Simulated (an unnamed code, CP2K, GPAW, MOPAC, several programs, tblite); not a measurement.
# What each method gives for KOH (P2_1)

A 6-atom cell of KOH (P2_1) from a materials database, relaxed with r2SCAN in the unnamed code, was computed with several methods. The symmetry is P2_1 (No. 4, monoclinic); conventional cell a = 3.922 Å, b = 3.965 Å, c = 5.591 Å, β = 110.4°, 13.58 Å³ an atom. K has 5 O at 2.67–2.87 Å and 4 H at 2.67–2.73 Å; H has 1 O at 0.97 Å and 4 K at 2.67–2.73 Å; O has 1 H at 0.97 Å and 5 K at 2.67–2.87 Å. Spin-unpolarised throughout; all numbers are computed.

Space group P2_1 (No. 4). a = 3.922 Å, b = 3.965 Å, c = 5.591 Å, α = 90.00°, β = 110.43°, γ = 90.00°

| atom | site | symmetry | x | y | z |
| --- | --- | --- | --- | --- | --- |
| K | 2a | 1 | 0.1403 | 0.2386 | 0.2796 |
| H | 2a | 1 | 0.4657 | 0.1027 | 0.9319 |
| O | 2a | 1 | 0.3932 | 0.2592 | 0.7890 |

Gaps and times are for a single point on this cell; volume and bulk modulus come from each method's own relaxation or energy curve at fixed shape, which is too stiff where a cell has free coordinates or axes. Times are rough, from shared hosts (Arm Neoverse V2), and each method has its own mesh and cell size. A double dagger marks a value from a curve with shape and coordinates held. GFN1-xTB (tblite): levels, charges or heat of formation failed a check of plausibility, so no values are given. PM6 (MOPAC), PM7 (MOPAC), GFN1-xTB (tblite) treat a cluster of cells at its zone centre, which samples few k points: where these miss a band edge, the gap comes out too large for that reason alone. Gaps from k meshes are read at a limited set of points (mesh, symmetry points, PBE's band edges), so each method's own least gap may be somewhat smaller. xTB and the PM methods were fitted mostly to molecules, and can miss a solid's gap by electronvolts. Minimal bases can be far off for gaps. GLLB-SC's gap includes the derivative discontinuity. d marks a direct gap, i an indirect one (no mark: not told apart), a dash a value that wasn't computed or didn't pass its checks.

```json
{"method": "light PBE (260 eV and a coarse mesh)", "kind": "light plane-wave", "gap (eV)": "3.88 i", "own volume (Å³/atom)": "–", "bulk modulus (GPa)": "–", "atoms computed": "6", "processor time": "1.4 s"}
{"method": "PM6 (MOPAC)", "kind": "semi-empirical", "gap (eV)": "11.23", "own volume (Å³/atom)": "–", "bulk modulus (GPa)": "–", "atoms computed": "108", "processor time": "–"}
{"method": "PM7 (MOPAC)", "kind": "semi-empirical", "gap (eV)": "11.55", "own volume (Å³/atom)": "–", "bulk modulus (GPa)": "–", "atoms computed": "108", "processor time": "–"}
{"method": "GFN1-xTB (tblite)", "kind": "tight binding", "gap (eV)": "–", "own volume (Å³/atom)": "–", "bulk modulus (GPa)": "–", "atoms computed": "108", "processor time": "–"}
{"method": "PBE", "kind": "semilocal", "gap (eV)": "3.96 i", "own volume (Å³/atom)": "14.50", "bulk modulus (GPa)": "44‡", "atoms computed": "6", "processor time": "19 s"}
{"method": "PBE/SZV (CP2K)", "kind": "small basis", "gap (eV)": "2.08 i", "own volume (Å³/atom)": "–", "bulk modulus (GPa)": "–", "atoms computed": "6", "processor time": "–"}
{"method": "GLLB-SC (GPAW)", "kind": "model potential", "gap (eV)": "8.27", "own volume (Å³/atom)": "–", "bulk modulus (GPa)": "–", "atoms computed": "6", "processor time": "–"}
{"method": "r2SCAN", "kind": "semilocal", "gap (eV)": "4.56 i", "own volume (Å³/atom)": "13.58", "bulk modulus (GPa)": "52‡", "atoms computed": "6", "processor time": "41 s"}
{"method": "PBE/DZVP (CP2K)", "kind": "small basis", "gap (eV)": "3.97 i", "own volume (Å³/atom)": "14.21‡", "bulk modulus (GPa)": "47‡", "atoms computed": "6", "processor time": "–"}
```

Against r2SCAN (4.56 eV) and with closed or daggered gaps left aside, the nearest gap at the points sampled is that of PBE/DZVP (CP2K) (-0.59 eV) and the farthest that of PM7 (MOPAC) (+6.99 eV). r2SCAN is only a yardstick of convenience: semilocal gaps usually lie below measured ones, which GLLB-SC and hybrids aim to mend.

Volumes against r2SCAN's: PBE +6.7 %.

Runs without a result: GFN2-xTB (tblite) (single point).
